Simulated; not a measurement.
Tl₉SbTe₆ (I4) from a database of computed structures, relaxed with r2SCAN+rVV10. The symmetry is I4 (No. 79, tetragonal); conventional cell a = 8.847 Å, c = 13.174 Å, 32.22 Å³ an atom. Tl has 5 Te at 3.18–3.59 Å; Tl has 5 Te at 3.17–3.68 Å; Tl has 6 Te at 3.33–3.55 Å; Sb has 6 Te at 2.94–3.35 Å; Te has 1 Sb at 2.94 Å and 9 Tl at 3.55–3.68 Å; Te has 1 Sb at 3.15 Å and 7 Tl at 3.17–3.57 Å; Te has 9 Tl at 3.33–3.56 Å and 1 Sb at 3.35 Å.

```cif
data_structure
_symmetry_space_group_name_H-M 'I4'
_symmetry_Int_Tables_number 79
_cell_length_a 8.8465
_cell_length_b 8.8465
_cell_length_c 13.1744
_cell_angle_alpha 90.000
_cell_angle_beta 90.000
_cell_angle_gamma 90.000
_cell_volume 1031.05
loop_
_atom_site_label
_atom_site_type_symbol
_atom_site_symmetry_multiplicity
_atom_site_Wyckoff_symbol
_atom_site_fract_x
_atom_site_fract_y
_atom_site_fract_z
_atom_site_occupancy
Tl1 Tl 8 c 0.85995 0.65119 0.15171 1
Tl2 Tl 8 c 0.14624 0.64790 0.33317 1
Tl3 Tl 2 a 0.50000 0.50000 0.49501 1
Sb1 Sb 2 a 0.50000 0.50000 0.00211 1
Te1 Te 2 a 0.50000 0.50000 0.22519 1
Te2 Te 8 c 0.15035 0.32234 0.49263 1
Te3 Te 2 a 0.00000 0.00000 0.24779 1
```

3 runs of the program on this cell differ in the functional (and in the settings that go with it). Levels are in eV from each run's valence top; v1 is the last filled band, c1 the first empty one.

Run A, mean stress +0.7 GPa (compression positive):

| point | v4 | v3 | v2 | v1 | c1 | c2 |
| --- | --- | --- | --- | --- | --- | --- |
| Γ | -0.86 | -0.86 | -0.37 | -0.04 | 0.93 | 1.38 |
| X | -1.10 | -0.98 | -0.59 | -0.26 | 1.12 | 1.19 |
| P | -0.72 | -0.63 | -0.63 | -0.53 | 1.42 | 1.42 |
| N | -1.10 | -1.00 | -0.81 | -0.72 | 1.58 | 1.64 |

Run B, mean stress +0.7 GPa (compression positive):

| point | v4 | v3 | v2 | v1 | c1 | c2 |
| --- | --- | --- | --- | --- | --- | --- |
| Γ | -0.92 | -0.92 | -0.40 | -0.06 | 1.45 | 1.94 |
| X | -1.15 | -1.03 | -0.63 | -0.28 | 1.67 | 1.74 |
| P | -0.70 | -0.61 | -0.61 | -0.49 | 1.94 | 1.94 |
| N | -1.15 | -1.06 | -0.86 | -0.78 | 2.14 | 2.20 |

Run C, mean stress +1.0 GPa (compression positive):

| point | v4 | v3 | v2 | v1 | c1 | c2 |
| --- | --- | --- | --- | --- | --- | --- |
| Γ | -0.75 | -0.75 | -0.30 | -0.03 | 0.86 | 1.25 |
| X | -0.99 | -0.84 | -0.50 | -0.22 | 1.01 | 1.08 |
| P | -0.66 | -0.53 | -0.53 | -0.47 | 1.29 | 1.29 |
| N | -0.98 | -0.90 | -0.74 | -0.65 | 1.45 | 1.55 |

Task: Match the runs to r2SCAN, HSE06, PBE0.

Result: A is HSE06, B is PBE0, C is r2SCAN. In order of the gap: r2SCAN 0.69, HSE06 0.74, PBE0 1.19 eV.

(Simulation; spin polarisation is off.)

Spin-orbit coupling is left out; in compounds of Pb, Bi, Tl or Hg it can lower a gap by up to about 1 eV, split its edges or invert the bands.

The program warns that its thresholds are loose for a hybrid's stress.

The meshes of the hybrids are coarse, so their gaps aren't converged to the digits shown.

Cost: 6 timed runs behind this (inputs of 16 atoms) took 22 s to 4.3 min of wall time each (median 1.9 min), on one NVIDIA H100 GPU, with 2 threads of AMD EPYC 7R13 (Zen 3). Among them: PBE band structure, 22 s; r2SCAN single point, 41 s; PBE0 single point, 2.5 min; HSE06 single point, 4.1 min; r2SCAN+rVV10 relaxation, 4.3 min. Each time covers all that its run computed. The hosts were shared, so the times are rough. The program was a development build.
